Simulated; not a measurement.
An input (plane waves, PAW) for NbB₂ that has something wrong with it:

```yaml
crystal:
  lattice:
    - [3.101229976219, 0.0, 0.0]
    - [-1.55061498811, 2.685743942384, 0.0]
    - [0.0, 0.0, 3.3250663333]
  atoms:
    - { symbol: Nb, position: [0.0, 0.0, 0.0] }
    - { symbol: B, position: [0.3333333333333, 0.6666666666667, 0.5] }
    - { symbol: B, position: [0.6666666666667, 0.3333333333333, 0.5] }
basis:
  ecutwfc: 500
  ecutrho_ratio: 4
kpoints:
  mp_grid: { grid: [12, 12, 10] }
hamiltonian:
  xc: gga
scf:
  occupations: { method: gaussian, width: 0.05 }
  max_iter: 60
output:
  forces: true
  stress: true
```

Launched as:
```sh
dft run input.yaml --threads 4 --pin off --max-ram 7168MiB --backend cpu --events-out ev --progress --plain --runs-dir out
```

What is wrong with it?

An unknown functional. Against the sound input: hamiltonian.xc: "r2scan" → "gga" (the cap on iterations is only a precaution).

What the program printed:

```
Error: YAML parse error: error: line 16 column 7: hamiltonian.xc: unknown variant `gga`, expected one of `lda`, `lda-pw`, `pw92`, `pbe`, `pbesol`, `rpbe`, `revpbe`, `blyp`, `pbe0`, `revpbe0`, `b3lyp`, `b3lyp5`, `hse06`, `wpbeh`, `hiss`, `lc_wpbe`, `cam_b3lyp`, `hf`, `r2scan`, `r2scanh`, `r2scan0`, `r2scan50`
  --> <input>:16:7
   |
```

The input was refused before any iteration. It ran for 0.02 s on 4 threads of Arm Neoverse V2, on a shared host, peak memory 0.022 GiB. The run before the change (r²SCAN, 500 eV, 12×12×10 mesh) gave:

| run | P (GPa) | gap on the mesh (eV) | cell moment (μB) | largest force component (eV/Å) |
| --- | --- | --- | --- | --- |
| sound | 0.0 | metal | – | 0.000 |

The chain of runs began from a cell as deposited in COD, expanded in volume.

Of that run: The cell is a metal with an odd number of electrons, and spin polarisation wasn't tried.
